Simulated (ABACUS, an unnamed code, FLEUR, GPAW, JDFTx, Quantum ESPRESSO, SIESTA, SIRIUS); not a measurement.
CrBr2: 8 runs at one level of theory

```
Br Cr
1.0
     3.74467   -1.83106    0.00000
     3.74467    1.83106    0.00000
    -0.72685    0.00000    6.46595
Br Cr
2 1
Direct
  0.34739 0.34846 0.76629
  0.66592 0.64350 0.23111
  0.00809 0.98737 0.99703
```

The cell is a database's computed one, not the measured one.

Atoms were shifted at random by some hundredths of an Å from the given cell, which wasn't relaxed again for these runs.

Alike in all runs: task single point; functional PBEsol; k mesh 8 × 8 × 4; occupations fermi-dirac, width 0.05 eV; collinear spin, ferromagnetic start; no spin-orbit coupling. Pressure is positive in compression and, in plane waves, holds the error of the finite cutoff.

| program and potentials | plane-wave cutoff (eV) | notes | band gap (eV) | pressure (GPa) | net moment per atom (μB) | largest force (eV/Å) | energy over the undisturbed cell (meV/atom) |
| --- | --- | --- | --- | --- | --- | --- | --- |
| ABACUS, PseudoDojo NC SR 0.4.1 PBEsol standard, plane waves | 1293 | 9.33 valence electrons an atom on average | 0.34 | -2.68 | 1.33 | 0.577 | 6.13 |
| unnamed code, all-electron LAPW, scalar-relativistic | - | - | 0.38 | -2.75 | 1.33 | 0.594 | - |
| GPAW, PAW data sets generated for this functional | 600 | 6.67 valence electrons an atom on average | 0.31 | -2.66 | 1.33 | 0.552 | - |
| JDFTx, PseudoDojo-SR-PBEsol-0.4.1-standard with smoothed tails | 1279 | 9.33 valence electrons an atom on average | 0.34 | -2.68 | 1.33 | 0.578 | - |
| SIRIUS, PseudoDojo 0.4.1 PBEsol standard (scalar relativistic) | 1280 | 9.33 valence electrons an atom on average | 0.34 | -2.68 | 1.33 | 0.578 | - |
| SIESTA, files PseudoDojo sr-pbesol-0.4.1-standard, DZP (energy shift 0.003 Ry; two zetas on semicore shells) | - | atomic basis; 9.33 valence electrons an atom on average | 0.29 | -2.53 | 1.33 | 0.441 | 3.93 |
| FLEUR, all-electron, FLAPW | - | - | 0.35 | - | 1.33 | 0.597 | 6.41 |
| Quantum ESPRESSO, GBRV 1.5 PBEsol | 612 | 9.33 valence electrons an atom on average | 0.33 | -2.72 | 1.33 | 0.580 | 6.13 |

Force on atom 2 (Br), eV/Å:

```json
{"program and potentials": "ABACUS, PseudoDojo NC SR 0.4.1 PBEsol standard, plane waves", "x": "-0.240", "y": "0.017", "z": "-0.525"}
{"program and potentials": "unnamed code, all-electron LAPW, scalar-relativistic", "x": "-0.248", "y": "0.018", "z": "-0.540"}
{"program and potentials": "GPAW, PAW data sets generated for this functional", "x": "-0.228", "y": "0.018", "z": "-0.502"}
{"program and potentials": "JDFTx, PseudoDojo-SR-PBEsol-0.4.1-standard with smoothed tails", "x": "-0.240", "y": "0.017", "z": "-0.525"}
{"program and potentials": "SIRIUS, PseudoDojo 0.4.1 PBEsol standard (scalar relativistic)", "x": "-0.240", "y": "0.017", "z": "-0.525"}
{"program and potentials": "SIESTA, files PseudoDojo sr-pbesol-0.4.1-standard, DZP (energy shift 0.003 Ry; two zetas on semicore shells)", "x": "-0.174", "y": "0.017", "z": "-0.405"}
{"program and potentials": "FLEUR, all-electron, FLAPW", "x": "-0.250", "y": "0.018", "z": "-0.542"}
{"program and potentials": "Quantum ESPRESSO, GBRV 1.5 PBEsol", "x": "-0.240", "y": "0.018", "z": "-0.528"}
```

The band gap spans 0.29 (SIESTA, files PseudoDojo sr-pbesol-0.4.1-standard, DZP (energy shift 0.003 Ry; two zetas on semicore shells)) to 0.38 eV (unnamed code, all-electron LAPW, scalar-relativistic), with all-electron results at 0.35 to 0.38. The pressure spans -2.75 (unnamed code, all-electron LAPW, scalar-relativistic) to -2.53 GPa (SIESTA, files PseudoDojo sr-pbesol-0.4.1-standard, DZP (energy shift 0.003 Ry; two zetas on semicore shells)), with all-electron results at -2.75. All agree on the net moment per atom. The state is the one that the start led to, which needn't be the lowest. Spin-orbit coupling, left out here, moves the band edges of heavy atoms. The gap is indirect and read on the mesh alone, so bands may meet between its points. Rows in atomic bases carry the error of their basis and grid, which can be large.

Differences between rows come from potentials, basis sets and numerical settings, since the functional is the same but for its coding. Runs on potential files found faulty are left out.

Timing: PBEsol single point in Quantum ESPRESSO, 4.1 min on 2 MPI ranks. Time covers all that its run computed. The hosts were shared, so times are rough. The unnamed code was a development build. The version of Quantum ESPRESSO was 7.5.
